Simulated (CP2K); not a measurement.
Runs of CP2K 2026.2 on HfTe2. It takes space group P-3m1 (No. 164, trigonal). The conventional cell has a = 3.992 Å, b = 3.992 Å, c = 7.032 Å, α = 90.00°, β = 90.00°, γ = 120.00°. Around Hf (site symmetry -3m) lie 6 Te at 2.89 Å. Te (site symmetry 3m) is surrounded by 3 Hf at 2.89 Å. The cell is a database's computed one.

```tsv
task	level	potentials or basis	cell	k mesh	smearing	EPS_DEFAULT	k points reduced by the point group	NGRIDS	points a segment of the path (NPOINTS)	bands added on the path	gap on the mesh (eV)	pressure (GPa)	largest force (eV/Å)
band structure	PBEsol	POTENTIAL_UZH Hf GTH-PBE-q12, Te GTH-PBE-q6; TZVP-MOLOPT-PBE-GTH basis	as given	8 × 8 × 4	fermi-dirac 0.0259 eV	1.0E-10	yes	5	8	4	none	-1.0	0.18
band structure	LDA	GTH_POTENTIALS Hf GTH-PADE-q12, Te GTH-PADE-q6; TZVP-MOLOPT-PBE-GTH basis	as given	8 × 8 × 4	fermi-dirac 0.0259 eV	1.0E-10	yes	5	8	4	none	(b)	0.14
band structure	PBE	POTENTIAL_UZH Hf GTH-PBE-q12, Te GTH-PBE-q6; TZVP-MOLOPT-PBE-GTH basis	as given	8 × 8 × 4	fermi-dirac 0.01 eV	1.0E-9	yes	5	6	6	none	0.8	0.24
relaxation of cell and atoms	PBEsol	POTENTIAL_UZH Hf GTH-PBE-q12, Te GTH-PBE-q6; TZVP-MOLOPT-PBE-GTH basis	relaxed	6 × 6 × 3	fermi-dirac 0.05 eV	1.0E-9	-	4	-	-	none	0.0	-
band structure	PBE	POTENTIAL_UZH Hf GTH-PBE-q12, Te GTH-PBE-q6; TZVP-MOLOPT-PBE-GTH basis	as given	8 × 8 × 4	fermi-dirac 0.0259 eV	1.0E-9	yes	4	6	2	none	0.8	0.24
band structure	TB-mBJ	POTENTIAL_UZH Hf GTH-PBE-q12, Te GTH-PBE-q6; TZVP-MOLOPT-PBE-GTH basis	as given	8 × 8 × 4	fermi-dirac 0.0259 eV	1.0E-9	yes	4	6	2	none	-	-
band structure	r2SCAN	POTENTIAL_UZH Hf GTH-SCAN-q12, Te GTH-SCAN-q6; TZVP-MOLOPT-SCAN-GTH basis	as given	8 × 8 × 4	fermi-dirac 0.1 eV	1.0E-9	yes	5	10	6	none	-0.7	(a)
```

Alike in all rows: no spin polarisation.

**Question.** Estimate the missing entries.

**Answer.** (a) 0.13; (b) -6.5.

Caveats: the basis of atomic orbitals isn't converged, which shifts pressures, moduli and gaps; spin-orbit coupling is left out, which moves the levels of the heavy elements (some runs); this functional lacks dispersion, which binds the layers, so the pressure and a relaxed spacing across them are unreliable (some runs); the potentials were made for another functional, which shifts forces and pressure (some runs); the printed path begins after the first move (some runs); this is a model potential without an energy functional, so only levels have meaning (some runs).

A k mesh can miss the band edges, and the runs leave out spin-orbit coupling on Hf, Te.

A gap of «none» marks a metal or a gap under the smearing width.

Wall times with 3 atoms in the input: PBE band structure (2 runs), 16 s each; LDA band structure, 17 s; PBEsol band structure, 21 s; r2SCAN band structure, 37 s; TB-mBJ band structure, 2.5 min; PBEsol cell relaxation, 15 min. They ran on 2 threads of Arm Neoverse V1. Launch command of the longest: `OMP_NUM_THREADS=2 cp2k.psmp -i hfte2_vcrelax.inp -o hfte2_vcrelax.out`. This isn't a like-for-like benchmark. The hosts were shared with other jobs.
